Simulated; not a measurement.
What does this script print? It uses the Python package of the program (0.2.0).

Script `al2o3_ase_relax.py`:
```python
"""Relax Al2O3 with an ASE optimiser on forces."""

import logging
import sys
import warnings

import dft
from ase import Atoms
from ase.calculators.calculator import Calculator, all_changes
from ase.optimize import BFGS
import numpy as np

logging.basicConfig(stream=sys.stdout, format="%(name)s: %(message)s")
log = logging.getLogger("dft_job")
log.setLevel(logging.INFO)


class DFT(Calculator):
    implemented_properties = ["energy", "free_energy", "forces"]

    def calculate(self, atoms=None, properties=("energy",), system_changes=all_changes):
        super().calculate(atoms, properties, system_changes)
        bare = self.atoms.copy()
        bare.set_constraint()
        bare.set_momenta(None)
        job = (
            dft.Crystal.from_ase(bare).calculation()
            .scf(tolerance=1e-07)
            .kpoints(6, 6, 2)
            .occupations("fixed")
            .functional("PBEsol")
            .basis(31 * dft.Ry)
            .forces()
        )
        report = job.run().report
        self.results["energy"] = self.results["free_energy"] = report["lagrangian_ev"]
        self.results["forces"] = np.array(report["forces_ev_ang"])

warnings.simplefilter("ignore")
atoms = Atoms(
    ["Al", "Al", "O", "O", "O"],
    cell=[[2.88432, 0.0, 0.0], [-1.44216, 2.4979, 0.0], [0.0, 0.0, 9.33675]],
    scaled_positions=[
        [0.0, 0.0, 0.14999],
        [0.0, 0.0, 0.85001],
        [1 / 3, 2 / 3, 0.22232],
        [2 / 3, 1 / 3, 0.0],
        [1 / 3, 2 / 3, 0.77768],
    ],
    pbc=True,
)
atoms.rattle(0.04, seed=25)
atoms.calc = DFT()
before = atoms.get_potential_energy(), atoms.get_volume()
optimiser = BFGS(atoms, logfile=None)


def tell():
    fmax = np.linalg.norm(atoms.get_forces(), axis=1).max()
    log.info(f"step {optimiser.nsteps:2d}  E = {atoms.get_potential_energy():.5f} eV  fmax = {fmax:.4f}  V = {atoms.get_volume():.3f} A^3")


optimiser.attach(tell)
met = optimiser.run(fmax=0.02, steps=20)
print("threshold met:", bool(met), " energy gained:", round(before[0] - atoms.get_potential_energy(), 5), "eV")
print("cell lengths and angles:", np.round(atoms.cell.cellpar(), 3))
print(np.round(atoms.get_scaled_positions(), 4))
```

```console
$ python al2o3_ase_relax.py
dft_job: step  0  E = -2738.10359 eV  fmax = 1.8427  V = 67.269 A^3
dft_job: step  1  E = -2738.20466 eV  fmax = 0.9475  V = 67.269 A^3
dft_job: step  2  E = -2738.24441 eV  fmax = 0.2819  V = 67.269 A^3
dft_job: step  3  E = -2738.24675 eV  fmax = 0.1453  V = 67.269 A^3
dft_job: step  4  E = -2738.24795 eV  fmax = 0.1126  V = 67.269 A^3
dft_job: step  5  E = -2738.24882 eV  fmax = 0.1140  V = 67.269 A^3
dft_job: step  6  E = -2738.24936 eV  fmax = 0.1022  V = 67.269 A^3
dft_job: step  7  E = -2738.24989 eV  fmax = 0.0717  V = 67.269 A^3
dft_job: step  8  E = -2738.25019 eV  fmax = 0.0513  V = 67.269 A^3
dft_job: step  9  E = -2738.25032 eV  fmax = 0.0348  V = 67.269 A^3
dft_job: step 10  E = -2738.25038 eV  fmax = 0.0233  V = 67.269 A^3
dft_job: step 11  E = -2738.25040 eV  fmax = 0.0195  V = 67.269 A^3
threshold met: True  energy gained: 0.14682 eV
cell lengths and angles: [  2.884   2.884   9.337  90.     90.    120.   ]
[[0.0089 0.0203 0.1458]
 [0.0011 0.9779 0.8486]
 [0.3419 0.6848 0.2175]
 [0.6723 0.3318 0.9972]
 [0.3346 0.6463 0.7768]]
```

Absolute energies stand on the zero of these potentials, so only differences at equal settings mean something. A total without «per atom» is that of the cell as typed. The calculator gives ASE the free energy under both names; ASE's own meaning of energy is the limit of zero smearing. This cell is a computed structure, which may not be the phase found in nature. The whole script took 46 s on 1 thread of Arm Neoverse V2, on a shared host, peak memory 0.44 GiB.
